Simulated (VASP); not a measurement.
# MgF2 (Pa-3) in VASP: single point with HSE06

Aim: the single point of MgF2 with HSE06.

All numbers are computed with VASP 6.6.1; they aren't measurements. Logs are shortened: lines on timing, memory, paths and dates and some standing lists are left out, and cuts for length are marked.

### 1 The structure

It takes space group Pa-3 (No. 205, cubic). Conventional cell: a = 4.937 Å, b = 4.937 Å, c = 4.937 Å, α = 90.00°, β = 90.00°, γ = 90.00°. Around Mg (site symmetry -3) lie 6 F at 2.02 Å. F (site symmetry 3) has 3 Mg at 2.02 Å as nearest neighbours.

The cell comes from a database or a generator and needn't be the stable form of this composition.

### 2 Single point, HSE06

File POSCAR:

```
MgF2
1.0
    4.9368700000      0.0000000000      0.0000000000
    0.0000000000      4.9368700000      0.0000000000
    0.0000000000      0.0000000000      4.9368700000
Mg F
4 8
Direct
    0.0000000000      0.5000000000      0.5000000000
    0.5000000000      0.5000000000      0.0000000000
    0.5000000000      0.0000000000      0.5000000000
    0.0000000000      1.0000000000      0.0000000000
    0.3404000000      0.1596000000      0.8404000000
    0.1596000000      0.8404000000      0.3404000000
    0.8404000000      0.3404000000      0.1596000000
    0.6596000000      0.6596000000      0.6596000000
    0.3404000000      0.3404000000      0.3404000000
    0.1596000000      0.6596000000      0.8404000000
    0.8404000000      0.1596000000      0.6596000000
    0.6596000000      0.8404000000      0.1596000000
```

File INCAR.step1:

```
PREC = Accurate
ENCUT = 520
EDIFF = 1E-5
ISMEAR = 0
SIGMA = 0.02
LREAL = F
LASPH = T
NELM = 100
ALGO = Normal
ISIF = 2
LWAVE = T
GGA = PE
```

File INCAR.step2:

```
PREC = Accurate
ENCUT = 520
EDIFF = 1E-6
ISMEAR = 0
SIGMA = 0.02
LREAL = F
LASPH = T
NELM = 100
ALGO = Normal
ISIF = 2
LWAVE = F
LCHARG = T
GGA = PE
LHFCALC = T
HFSCREEN = 0.2
PRECFOCK = Fast
LELF = T
LVHAR = T
ISTART = 1
```

File KPOINTS:

```
regular mesh
0
Gamma
  4 4 4
```

Potentials or basis: VASP PAW PBE potentials, release 64 (Mg, F).

Command:

```
$ cat potpaw_PBE.64/Mg/POTCAR potpaw_PBE.64/F/POTCAR > POTCAR
$ cp INCAR.step1 INCAR
$ mpirun -np 1 vasp_std > vasp.out
$ cp INCAR.step2 INCAR
$ mpirun -np 1 vasp_std > vasp.out
```

OUTCAR:

```text
PREC = Accurate
   ENCUT = 520
   EDIFF = 1E-6
   ISMEAR = 0
   LREAL = F
   LASPH = T
   NELM = 100
   ISIF = 2
   GGA = PE
   LHFCALC = T
   HFSCREEN = 0.2
   PRECFOCK = Fast
   ISTART = 1

 ion  position               nearest neighbor table
   1  0.000  0.500  0.500-   6 2.02   7 2.02   8 2.02   9 2.02  10 2.02  11 2.02   2 3.49   3 3.49
                             4 3.49   2 3.49   4 3.49   3 3.49   4 3.49   4 3.49   2 3.49   3 3.49
   2  0.500  0.500  0.000-   5 2.02   7 2.02   8 2.02   9 2.02  10 2.02  12 2.02   1 3.49   3 3.49
                             4 3.49   1 3.49   3 3.49   3 3.49   4 3.49   3 3.49   1 3.49   4 3.49
   3  0.500  0.000  0.500-   5 2.02   6 2.02   8 2.02   9 2.02  11 2.02  12 2.02   1 3.49   2 3.49
                             4 3.49   2 3.49   4 3.49   1 3.49   2 3.49   2 3.49   1 3.49   4 3.49
   4  0.000  0.000  0.000-   5 2.02   6 2.02   7 2.02  10 2.02  11 2.02  12 2.02   1 3.49   2 3.49
                             3 3.49   1 3.49   3 3.49   1 3.49   2 3.49   1 3.49   2 3.49   3 3.49
   5  0.340  0.160  0.840-   2 2.02   3 2.02   4 2.02
   6  0.160  0.840  0.340-   1 2.02   3 2.02   4 2.02
   7  0.840  0.340  0.160-   1 2.02   2 2.02   4 2.02
   8  0.660  0.660  0.660-   1 2.02   2 2.02   3 2.02
   9  0.340  0.340  0.340-   1 2.02   2 2.02   3 2.02
  10  0.160  0.660  0.840-   1 2.02   2 2.02   4 2.02
  11  0.840  0.160  0.660-   1 2.02   3 2.02   4 2.02
  12  0.660  0.840  0.160-   2 2.02   3 2.02   4 2.02

  LATTYP: Found a simple cubic cell.
 ALAT       =     4.9368700000

  Lattice vectors:

 A1 = (   4.9368700000,   0.0000000000,   0.0000000000)
 A2 = (   0.0000000000,   4.9368700000,   0.0000000000)
 A3 = (   0.0000000000,   0.0000000000,   4.9368700000)

Analysis of symmetry for initial positions (statically):
=====================================================================
 Subroutine PRICEL returns:
 Original cell was already a primitive cell.

 Routine SETGRP: Setting up the symmetry group for a
 simple cubic supercell.

 Subroutine GETGRP returns: Found 24 space group operations
 (whereof  6 operations were pure point group operations)
 out of a pool of 48 trial point group operations.

The static configuration has the point symmetry S_6 .
 The point group associated with its full space group is T_h .

Analysis of symmetry for dynamics (positions and initial velocities):
=====================================================================
 Subroutine PRICEL returns:
 Original cell was already a primitive cell.

 Routine SETGRP: Setting up the symmetry group for a
 simple cubic supercell.

 Subroutine GETGRP returns: Found 24 space group operations
 (whereof  6 operations were pure point group operations)
 out of a pool of 48 trial point group operations.

The dynamic configuration has the point symmetry S_6 .
 The point group associated with its full space group is T_h .

 Subroutine INISYM returns: Found 24 space group operations
 (whereof  6 operations are pure point group operations),
 and found     1 'primitive' translations

----------------------------------------------------------------------------------------

                                     Primitive cell

  volume of cell :     120.3248

  direct lattice vectors                    reciprocal lattice vectors
     4.936870000  0.000000000  0.000000000     0.202557491  0.000000000  0.000000000
     0.000000000  4.936870000  0.000000000     0.000000000  0.202557491  0.000000000
     0.000000000  0.000000000  4.936870000     0.000000000  0.000000000  0.202557491

  length of vectors
     4.936870000  4.936870000  4.936870000     0.202557491  0.202557491  0.202557491

  position of ions in fractional coordinates (direct lattice)
     0.000000000  0.500000000  0.500000000
     0.500000000  0.500000000  0.000000000
     0.500000000  0.000000000  0.500000000
     0.000000000  0.000000000  0.000000000
     0.340400000  0.159600000  0.840400000
     0.159600000  0.840400000  0.340400000
     0.840400000  0.340400000  0.159600000
     0.659600000  0.659600000  0.659600000
     0.340400000  0.340400000  0.340400000
     0.159600000  0.659600000  0.840400000
     0.840400000  0.159600000  0.659600000
     0.659600000  0.840400000  0.159600000

[... 37 lines left out ...]
 ===========================================

 Found     11 irreducible k-points:

 Following reciprocal coordinates:
            Coordinates               Weight
  0.000000  0.000000  0.000000      1.000000
  0.250000  0.000000  0.000000      6.000000
  0.500000  0.000000  0.000000      3.000000
  0.250000  0.250000  0.000000     12.000000
  0.500000  0.250000  0.000000      6.000000
 -0.250000  0.500000  0.000000      6.000000
  0.500000  0.500000  0.000000      3.000000
  0.250000  0.250000  0.250000      8.000000
  0.500000  0.250000  0.250000     12.000000
  0.500000  0.500000  0.250000      6.000000
  0.500000  0.500000  0.500000      1.000000
   k-points           NKPTS =     11   k-points in BZ     NKDIM =     64   number of bands    NBANDS=     39
   number of dos      NEDOS =    301   number of ions     NIONS =     12
   total plane-waves  NPLWV =  64000
   dimension x,y,z NGX =    40 NGY =   40 NGZ =   40
   dimension x,y,z NGXF=    80 NGYF=   80 NGZF=   80
   ions per type =               4   8
   NGX,Y,Z   is equivalent  to a cutoff of  13.47, 13.47, 13.47 a.u.
   NGXF,Y,Z  is equivalent  to a cutoff of  26.94, 26.94, 26.94 a.u.
 SYSTEM =  unknown system
   PREC   = accura    normal or accurate (medium, high low for compatibility)
   ISTART =      1    job   : 0-new  1-cont  2-samecut
   ICHARG =      0    charge: 1-file 2-atom 10-const
   ISPIN  =      1    spin polarized calculation?
   LNONCOLLINEAR =      F non collinear calculations
   LSORBIT =      F    spin-orbit coupling
   LASPH  =      T    aspherical Exc in radial PAW
   ENCUT  =  520.0 eV  38.22 Ry    6.18 a.u.   9.18  9.18  9.18*2*pi/ulx,y,z
   NELM   =    100;   NELMIN=  2; NELMDL=  0     # of ELM steps
   EDIFF  = 0.1E-05   stopping-criterion for ELM
   LREAL  =      F    real-space projection
   EDIFFG = 0.1E-04   stopping-criterion for IOM
   NSW    =      0    number of steps for IOM
   IBRION =     -1    ionic relax: 0-MD 1-quasi-New 2-CG
   NFREE  =      0    steps in history (QN), initial steepest desc. (CG)
   ISIF   =      2    stress and relaxation
   ISYM   =      3    0-nonsym 1-usesym 2-fastsym
   POTIM  = 0.5000    time-step for ionic-motion
   TEBEG  =    0.0;   TEEND  =   0.0 temperature during run
   PSTRESS=    0.0 pullay stress
   NELECT =      64.0000    total number of electrons
   NUPDOWN=      -1.0000    fix difference up-down
   EMIN   =  10.00;   EMAX   =-10.00  energy-range for DOS
   EFERMI =   0.00;   METHOD = LEGACY
   ISMEAR =     0;   SIGMA  =   0.02  broadening in eV -4-tet -1-fermi 0-gaus
   EFERMI_NEDOS =   21; number of points for ismear=-14 and -15
   IALGO  =     38    algorithm
   IMIX   =      1    mixing-type and parameters
     AMIX     =   0.40;   BMIX     =  1.00
     AMIX_MAG =   1.60;   BMIX_MAG =  1.00
  volume/ion in A,a.u.               =      10.03        67.67
  Fermi-wavevector in a.u.,A,eV,Ry     =   1.326426  2.506582 23.938183  1.759407
  Thomas-Fermi vector in A             =   2.455814
   LORBIT       =      0    0 simple, 1 ext, 2 COOP (PROOUT), +10 PAW based schemes
   GGA     = PE    functional components
   LHFCALC =     T    Hartree Fock is set to
   PRECFOCK=fast      Normal, Fast or Accurate (Low or Medium for compatibility)
   ENCUT4O =  -1.0   cutoff for four orbital integrals eV
   NKREDX  =     1    reduce k-point grid by
   NKREDY  =     1    reduce k-point grid by
   NKREDZ  =     1    reduce k-point grid by
   AEXX    =    0.2500 exact exchange contribution
   HFSCREEN=    0.2000 screening length (either q_TF or 0.3 A-1)
   HFSCREENC=   0.2000 screening length for correlation (either q_TF or 0.3 A-1)
   ENCUTFOCK=  -1.0 apply spherical cutoff to Coloumb kernel
   IVDW    =     0    specifies the selected vdW correction
   LEPSILON=     F    determine dielectric tensor
   LRPA    =     F    only Hartree local field effects (RPA)
 non-spin polarized calculation
 Gauss-broadening in eV      SIGMA  =   0.02
  energy-cutoff  :      520.00
  volume of cell :      120.32
 maximum number of plane-waves:      3250
 NGX is ok and might be reduce to    40
  NGX = 20; NGY = 20; NGZ = 20

 number of electron      63.9999987 magnetization

 Free energy of the ion-electron system (eV)
  ---------------------------------------------------
  ext. energy  EPLUGINS =         0.00000000
  ---------------------------------------------------
  free energy    TOTEN  =       -75.88266000 eV

  energy without entropy =      -75.88266000  energy(sigma->0) =      -75.88266000

 E-fermi :  -2.0035     XC(G=0):  -8.3747

 val. band max:       -2.1865701875   @ k =   0.0000   0.0000   0.0000
 cond. band min:       7.1583048771   @ k =   0.0000   0.0000   0.0000
 fundamental gap:      9.3448750646
 Fermi energy:        -2.0034997911

 k-point     1 :       0.0000    0.0000    0.0000
  band No.  band energies     occupation
      1     -24.6813      2.00000
      2     -23.8535      2.00000
      3     -23.8535      2.00000
      4     -23.8535      2.00000
      5     -23.6335      2.00000
      6     -23.6335      2.00000
[... 451 lines left out ...]
     38      12.4210      0.00000
     39      12.4210      0.00000

------------------------ aborting loop because EDIFF is reached ----------------------------------------

  FORCE on cell =-STRESS in cart. coord.  units (eV):
  Direction    XX          YY          ZZ          XY          YZ          ZX
  --------------------------------------------------------------------------------------
  -------------------------------------------------------------------------------------
  Total        0.4597323      0.4597323      0.4597323     -0.0000000      0.0000000     -0.0000000
  in kB        6.1215375      6.1215375      6.1215375     -0.0000000      0.0000000     -0.0000000
  external PRESSURE =       6.1215375 kB  Pullay stress =       0.0000000 kB

 VOLUME and BASIS-vectors are now :
 -----------------------------------------------------------------------------
  energy-cutoff  :      520.00
  volume of cell :      120.32
      direct lattice vectors                 reciprocal lattice vectors
     4.936870000  0.000000000  0.000000000     0.202557491  0.000000000  0.000000000
     0.000000000  4.936870000  0.000000000     0.000000000  0.202557491  0.000000000
     0.000000000  0.000000000  4.936870000     0.000000000  0.000000000  0.202557491

 POSITION                                       TOTAL-FORCE (eV/Angst)
 -----------------------------------------------------------------------------------
      0.00000      2.46843      2.46843         0.000000      0.000000      0.000000
      2.46843      2.46843      0.00000         0.000000      0.000000      0.000000
      2.46843      0.00000      2.46843         0.000000      0.000000      0.000000
      0.00000      0.00000      0.00000         0.000000      0.000000      0.000000
      1.68051      0.78792      4.14895         0.005348     -0.005348      0.005348
      0.78792      4.14895      1.68051        -0.005348      0.005348      0.005348
      4.14895      1.68051      0.78792         0.005348      0.005348     -0.005348
      3.25636      3.25636      3.25636        -0.005348     -0.005348     -0.005348
      1.68051      1.68051      1.68051         0.005348      0.005348      0.005348
      0.78792      3.25636      4.14895        -0.005348     -0.005348      0.005348
      4.14895      0.78792      3.25636         0.005348     -0.005348     -0.005348
      3.25636      4.14895      0.78792        -0.005348      0.005348     -0.005348
 -----------------------------------------------------------------------------------
    total drift:                               -0.000010      0.000298      0.000576

  FREE ENERGIE OF THE ION-ELECTRON SYSTEM (eV)
  ---------------------------------------------------
  free  energy   TOTEN  =       -75.8826599990 eV

  energy  without entropy=      -75.8826599990  energy(sigma->0) =      -75.88266000
```

It took 39 min on 1 thread of Intel Xeon Platinum 8559C (Emerald Rapids), shared host; peak memory 0.38 GiB.

Results:

```yaml
Free_energy: -75.8827 eV
Pressure: 0.6 GPa
Largest_force: 0.009 eV/Å
Band_gap_on_the_k_mesh: 9.34 eV, direct
```

Forces in eV/Å, atoms in the order of the input:
```
Mg   0.000  0.000  0.000
Mg   0.000  0.000  0.000
Mg   0.000  0.000  0.000
Mg   0.000  0.000  0.000
F    0.005 -0.005  0.005
F   -0.005  0.005  0.005
F    0.005  0.005 -0.005
F   -0.005 -0.005 -0.005
F    0.005  0.005  0.005
F   -0.005 -0.005  0.005
F    0.005 -0.005 -0.005
F   -0.005  0.005 -0.005
```

Caveat: the PAW data sets were made with another functional, which shifts forces and pressure a little.
